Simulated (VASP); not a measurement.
Runs of VASP 6.6.1 on WO3. The structure is tetragonal, space group P4/nmm (No. 129). The conventional cell has a = 5.303 Å, b = 5.303 Å, c = 3.935 Å, α = 90.00°, β = 90.00°, γ = 90.00°. Around W (site symmetry 4mm) lie 5 O at 1.73 to 1.89 Å. Around O (site symmetry 4mm) lie 1 W at 1.73 Å. O (site symmetry 2/m) has 2 W at 1.89 Å as nearest neighbours. 

```csv
cell,target pressure,gap on the mesh (eV),pressure (GPa),largest force (eV/Å)
relaxed to 10 GPa,10 GPa,0.52,9.9,0.01
relaxed to 30 GPa,30 GPa,0.53,30.0,0.01
relaxed to 5 GPa,5 GPa,(a),5.0,0.01
relaxed to 20 GPa,20 GPa,0.53,20.0,0.01
```

Alike in all rows: task relaxation of cell and atoms; level LDA; potentials or basis VASP PAW LDA potentials, release 64 (W_sv, O); no spin polarisation; k mesh 4 × 4 × 5; cutoff (eV) 600; smearing fermi-dirac 0.05 eV.

Estimate the missing entries.

(a) 0.51.

Caveats: the cell is relaxed towards a set pressure, so the enthalpy falls and the energy may rise; spin-orbit coupling is left out, which moves the levels of the heavy elements; an odd mesh through Γ misses points on the zone boundary, where band edges often lie.

A k mesh can miss the band edges, and the runs leave out spin-orbit coupling on W.

Cost: 4 timed runs behind this (LDA cell relaxation; inputs of 8 atoms) took 9 to 20 min of wall time each, on one MPI rank of Intel Xeon Platinum 8488C (Sapphire Rapids). Launch command: `mpirun -np 1 vasp_std > vasp.out`. The hosts were shared with other jobs.
